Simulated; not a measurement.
## ZrB2, one structure, two calculations

Cell: an entry of the Crystallography Open Database (COD), whose atoms a relaxation with PBE at fixed cell left in place.

```
Zr B
1.0
     3.17000    0.00000    0.00000
    -1.58500    2.74530    0.00000
     0.00000    0.00000    3.53300
Zr B
1 2
Direct
  0.00000 0.00000 0.00000
  0.33333 0.66667 0.50000
  0.66667 0.33333 0.50000
```

Atom numbers follow the list; atoms alike are taken as one site, whose name carries the number of the first.

First run. Level of theory: DFT, PBE, plane waves and PAW, scalar-relativistic, 420 eV cutoff, Γ-centred 17×17×13 k-points, Fermi–Dirac smearing 0.05 eV.

```csv
site,atom,V_zz (10²¹ V/m²),η
Zr,1,4.54,0.00
B,2,0.058,0.00
```

Second run. The same atoms and settings, except that the functional is r2SCAN and the cutoff is 500 eV.

Question: Given the first result, estimate the second.

Answer: 

| site | atom | V_zz | η | change of V_zz |
| --- | --- | --- | --- | --- |
| Zr | 1 | 4.15 | 0.00 | -0.39 |
| B | 2 | 0.058 | 0.00 | 0.00 |

The largest change of V_zz is on Zr, from 4.54 to 4.15. In per cent, |V_zz| changes by -9 on Zr (all sites that start above 2).

With no gap above 0.1 eV, as in a metal, the gradients can converge slowly in k. Without spin–orbit coupling (the program notes it for Zr) the gradients can shift by some per cent, and by up to a factor of two, as the program warns.

Of two timed runs behind this (inputs of 3 atoms), the shorter needed 1.6 s of wall time and the longer 2.7 s, on 4 threads of Intel Xeon 6975P-C (Granite Rapids). Launch command: `dft run input.yaml --threads 4 --pin off --max-ram 8192MiB --backend cpu --events-out ev --progress --plain --runs-dir out`. The hosts were shared with other jobs. The program was a development build.
